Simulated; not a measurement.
The calculation used an electronic-structure code, DFT PBE, scalar-relativistic, plane waves, PAW. Settings: cutoff 420 eV, Γ-centred meshes spaced at most about 0.3 Å⁻¹ (2π included), Gaussian smearing. No spin polarisation.

Each guess is relaxed in cell and atoms at zero pressure, on a coarse mesh first where it starts far from rest and then on a converged one. The steps can't lower the symmetry of the start, but it can rise. Energies are static (0 K, no zero-point motion).

This guess for CaSe isn't its lowest structure:

```cif
data_structure
_symmetry_space_group_name_H-M 'R-3m:H'
_symmetry_Int_Tables_number 166
_cell_length_a 6.2113
_cell_length_b 6.2113
_cell_length_c 5.1483
_cell_angle_alpha 90.000
_cell_angle_beta 90.000
_cell_angle_gamma 120.000
_cell_volume 172.01
loop_
_atom_site_label
_atom_site_type_symbol
_atom_site_symmetry_multiplicity
_atom_site_Wyckoff_symbol
_atom_site_fract_x
_atom_site_fract_y
_atom_site_fract_z
_atom_site_occupancy
Ca1 Ca 3 b 0.00000 0.00000 0.50000 1
Se1 Se 3 a 0.00000 0.00000 0.00000 1
```

Task: What does it relax into?

Result: R-3m at 28.7 Å³/atom → R-3m at 24.4 Å³/atom. Conventional cell: a = 5.238 Å, c = 6.156 Å. Ca has 8 Se at 3.08–3.19 Å and 6 Ca at 3.65 Å; Se has 8 Ca at 3.08–3.19 Å and 6 Se at 3.65 Å.

Space group R-3m:H (No. 166). a = 5.238 Å, b = 5.238 Å, c = 6.156 Å, α = 90.00°, β = 90.00°, γ = 120.00°
```csv
atom,site,symmetry,x,y,z
Ca,3b,-3m,0.0000,0.0000,0.5000
Se,3a,-3m,0.0000,0.0000,0.0000
```

Task: Compare it with the lowest CaSe structure at this level.

Result: It lies 0.35 eV/atom above the lowest of the 5 forms computed, a structure that the Crystallography Open Database (COD) lists, of the rock salt type. Space group Fm-3m (No. 225), cubic, a = 5.958 Å. Ca has 6 Se at 2.98 Å; Se is surrounded by 6 Ca at 2.98 Å. That form has 26.4 Å³/atom and a gap of 2.08 eV on its mesh; the guess's end has 0.80 eV. Counting Se atoms around Ca (those within 1.25 times the shortest such distance or 1.15 times the sum of covalent radii), the guess's end has Ca 8 and the lowest form has Ca 6.

Kohn–Sham gaps at this level usually fall short of measured ones. Some types were kept out of the candidates beforehand, so the set may lack a known form.
